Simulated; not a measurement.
Input of a run:

File input.yaml:

```yaml
crystal:
  lattice:
    - [1.540698181, 0.8895225095, 4.8137698526]
    - [-1.540698181, 0.8895225095, 4.8137698526]
    - [0.0, -1.7790450191, 4.8137698526]
  atoms:
    - { symbol: Ti, position: [0.75450217, 0.75450217, 0.75450217] }
    - { symbol: Ti, position: [0.24549783, 0.24549783, 0.24549783] }
    - { symbol: C, position: [0.5, 0.5, 0.5] }
hamiltonian:
  xc: pbe
  pseudopotentials: { kind: paw }
  dispersion: d4
kpoints:
  mp_grid: { grid: [10, 10, 10] }
scf:
  occupations: { method: fermi_dirac, width: 0.05 }
output:
  forces: true
  stress: true
  eigenvalues: true
  write_density: true
  write_potential: true
  elf: true
  volumetric_format: npy
relax:
  f_tol: 0.01
  max_steps: 40
  cell: { stress_tol: 0.05 }
```

Potentials or basis: built-in PAW.

The run is started by

```sh
$ dft run input.yaml --threads 2 --pin off --max-ram 5632MiB --backend cpu --events-out ev --progress --plain --runs-dir out
```

Question: Estimate the relaxed cell.

Answer: a = 5.099 Å, b = 5.099 Å, c = 5.099 Å, α = 35.01°, β = 35.01°, γ = 35.01°.

Question: Predict the space group after relaxing (to 0.05 Å).

Answer: R-3m (No. 166).

Question: Estimate the band gap on the k mesh.

Answer: None (metal or under the smearing width).

Step by step:
```
step  energy change (eV)  largest force (eV/Å)  volume (Å³)
   1              0.0000                0.0079        39.58
   2             -0.0048                0.0449        39.02
   3             -0.0049                0.0322        38.94
   4             -0.0050                0.0003        38.95
   5             -0.0045                0.0003        38.95
```

Caveat: the plane-wave basis is chosen anew once the cell has moved, so the energies of steps on either side of that aren't comparable; pairwise dispersion overbinds metals, which lowers pressure and volume.

Time and hardware: the PBE+D4 cell relaxation behind this (3 atoms in its input) needed 16 s of wall time on 2 threads of Arm Neoverse V2, with a peak memory of 0.38 GiB. The host was shared, so the time is rough. The program was a development build.
